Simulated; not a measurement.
Structure: an 18-atom cell of Bi₂WO₆ (Aea2) from a materials database, at its r2SCAN minimum. The symmetry is Aea2 (No. 41, orthorhombic); a = 5.496 Å, b = 16.561 Å, c = 5.518 Å in the conventional setting, 13.95 Å³ an atom. Bi is surrounded by 6 O at 2.18–2.59 Å; W is surrounded by 6 O at 1.79–2.17 Å; O is surrounded by 1 W at 1.87 Å and 2 Bi at 2.43–2.52 Å; O is surrounded by 2 W at 1.79–2.17 Å; O is surrounded by 4 Bi at 2.18–2.59 Å.

```
Bi W O
1.0
     5.49576    0.00000    0.00000
     0.00000    8.28042    2.75905
     0.00000   -8.28042    2.75905
Bi W O
4 2 12
Direct
  0.02466 0.71792 0.37140
  0.97534 0.37140 0.71792
  0.47534 0.21792 0.87140
  0.52466 0.87140 0.21792
  0.50000 0.50770 0.50770
  0.00000 0.00770 0.00770
  0.42259 0.54068 0.32651
  0.57741 0.32651 0.54068
  0.07741 0.04068 0.82651
  0.92259 0.82651 0.04068
  0.24340 0.19454 0.23558
  0.75660 0.23558 0.19454
  0.76594 0.00846 0.50721
  0.23406 0.50721 0.00846
  0.73406 0.50846 0.00721
  0.26594 0.00721 0.50846
  0.74340 0.73558 0.69454
  0.25660 0.69454 0.73558
```

4 runs of the program on this cell differ in the functional (and in the settings that go with it). Levels are in eV from each run's valence top; v1 is the last filled band, c1 the first empty one.

Run A, mean stress -1.7 GPa (compression positive):
```tsv
point	v5	v3	v1	c1	c2	c3
Γ	-0.83	-0.66	-0.10	4.09	5.06	5.32
Y	-0.86	-0.66	0.00	4.06	4.96	5.21
F₀	-0.98	-0.55	-0.18	5.11	5.16	5.57
Z	-1.06	-0.62	-0.27	5.13	5.13	5.71
```

Run B, mean stress -1.7 GPa (compression positive):
```tsv
point	v5	v3	v1	c1	c2	c3
Γ	-0.83	-0.65	-0.11	3.35	4.35	4.56
Y	-0.85	-0.65	0.00	3.32	4.24	4.46
F₀	-0.98	-0.55	-0.18	4.37	4.40	4.82
Z	-1.06	-0.63	-0.28	4.37	4.37	4.96
```

Run C, mean stress 0.0 GPa (compression positive):
```tsv
point	v5	v3	v1	c1	c2	c3
Γ	-0.68	-0.53	-0.16	2.54	3.60	3.69
Y	-0.70	-0.53	0.00	2.52	3.46	3.60
F₀	-0.84	-0.51	-0.22	3.51	3.55	3.95
Z	-0.92	-0.58	-0.31	3.49	3.49	4.07
```

Run D, mean stress +5.3 GPa (compression positive):
```tsv
point	v5	v3	v1	c1	c2	c3
Γ	-0.62	-0.48	-0.18	2.27	3.16	3.42
Y	-0.65	-0.49	0.00	2.24	3.04	3.31
F₀	-0.78	-0.49	-0.23	3.21	3.22	3.63
Z	-0.87	-0.55	-0.32	3.20	3.20	3.76
```

Task: Match the runs to PBE, r2SCAN, HSE06, PBE0.

Result: A is PBE0, B is HSE06, C is r2SCAN, D is PBE. In order of the gap: PBE 2.24, r2SCAN 2.52, HSE06 3.32, PBE0 4.06 eV. The stress vanishes for r2SCAN, which relaxed the cell.

Calculated for a static, non-magnetic cell.

Spin-orbit coupling is left out; in compounds of Pb, Bi, Tl or Hg it can lower a gap by up to about 1 eV, split its edges or invert the bands.

The stress of a hybrid is loosely converged in these runs.

The meshes of the hybrids are coarse, so their gaps aren't converged to the digits shown.

Wall-clock times with 18 atoms in the input: r2SCAN single point, 14 s; PBE band structure, 17 s; PBE relaxation, 52 s; r2SCAN relaxation, 56 s; HSE06 single point, 4.3 min; PBE0 single point, 5.3 min. They ran on one NVIDIA H100 GPU, with 2 threads of AMD EPYC 7R13 (Zen 3). The times give a sense of scale, and aren't a controlled comparison. The hosts were shared, and the program was a development build.
